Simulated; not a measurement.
## YSi2: projected density of states with PBE+D3(BJ)+ATM

YSi2:

```
CELL_PARAMETERS angstrom
2.80695 -2.80575 0.00000
2.80695 2.80575 0.00000
-2.70330 0.00000 7.31417
ATOMIC_POSITIONS crystal
Y 0.37446 0.62554 0.25000
Y 0.62554 0.37446 0.75000
Si 0.79141 0.04300 0.08513
Si 0.20859 0.95700 0.91487
Si 0.95700 0.20859 0.41487
Si 0.04300 0.79141 0.58513
```

The cell comes from a database or a generator and needn't be the stable form of this composition.

* Program: an electronic-structure code
* Task: projected density of states
* Functional: PBE
* Dispersion: D3(BJ)+ATM
* Potentials or basis: NC
* Cutoff: 980 eV
* Density cutoff: 3918 eV
* k mesh: 7 × 7 × 4
* Occupations: methfessel-paxton, width 0.1 eV
* Spin: no spin polarisation
* Driver: chain

- Pressure: -2.5 GPa
- Largest force: 0.101 eV/Å
- Band gap on the k mesh: none (metal or under the smearing width)
- Density of states at the Fermi level: 2.56 states/eV per cell

Forces in eV/Å, atoms in the order of the input:
```
Y    0.000 -0.040  0.000
Y    0.000  0.040  0.000
Si  -0.042  0.011  0.091
Si   0.042 -0.011 -0.091
Si   0.042  0.011 -0.091
Si  -0.042 -0.011  0.091
```

Stress tensor (GPa, compression positive):
```
-2.64  0.00 -0.20
 0.00 -2.45  0.00
-0.20  0.00 -2.35
```

Levels at points of the mesh, in eV from the Fermi level:
```tsv
k point	band 15	band 16	band 17	band 18	band 19	band 20	band 21	band 22	band 23	band 24
(0.00, 0.00, 0.00)	-2.32	-2.30	-2.29	-1.11	-0.90	-0.40	1.05	1.71	1.81	1.81
(0.00, 0.00, -0.50)	-2.32	-2.32	-2.00	-2.00	1.07	1.07	1.45	1.45	2.06	2.06
```

States per cell in windows of 1 eV (zero at the Fermi level; states under -8 eV left out):
```tsv
from (eV)	total	Y 4d	Si 3p	Si 3s	Y 5s	Y 4p	Y 4s
-8.0	0.84	0.11	0.36	0.35	0.01	0.01	0.00
-7.0	1.32	0.12	0.77	0.37	0.03	0.01	0.01
-6.0	0.74	0.09	0.47	0.14	0.03	0.01	0.01
-5.0	3.11	0.35	2.42	0.15	0.12	0.04	0.02
-4.0	2.95	0.47	2.28	0.05	0.09	0.03	0.01
-3.0	3.09	0.99	1.91	0.07	0.04	0.04	0.00
-2.0	2.24	1.07	0.98	0.10	0.02	0.01	0.00
-1.0	2.25	0.83	0.80	0.46	0.03	0.01	0.00
0.0	3.10	1.21	1.04	0.49	0.11	0.01	0.00
1.0	3.62	1.74	0.97	0.36	0.16	0.00	0.00
2.0	4.85	2.60	0.82	0.41	0.41	0.00	0.01
3.0	6.58	3.93	1.08	0.51	0.42	0.00	0.01
4.0	5.09	2.25	1.22	0.45	0.32	0.01	0.01
5.0	4.37	1.28	1.24	0.32	0.25	0.00	0.01
6.0	2.59	0.58	0.82	0.15	0.14	0.00	0.01
7.0	0.07	0.01	0.02	0.00	0.01	0.00	0.00
```

It took 43 s on 2 threads of Intel(R) Xeon(R) 6975P-C (Granite Rapids), on a shared host, peak memory 1.6 GiB.

Caveat: pairwise dispersion overbinds metals, which lowers pressure and volume.
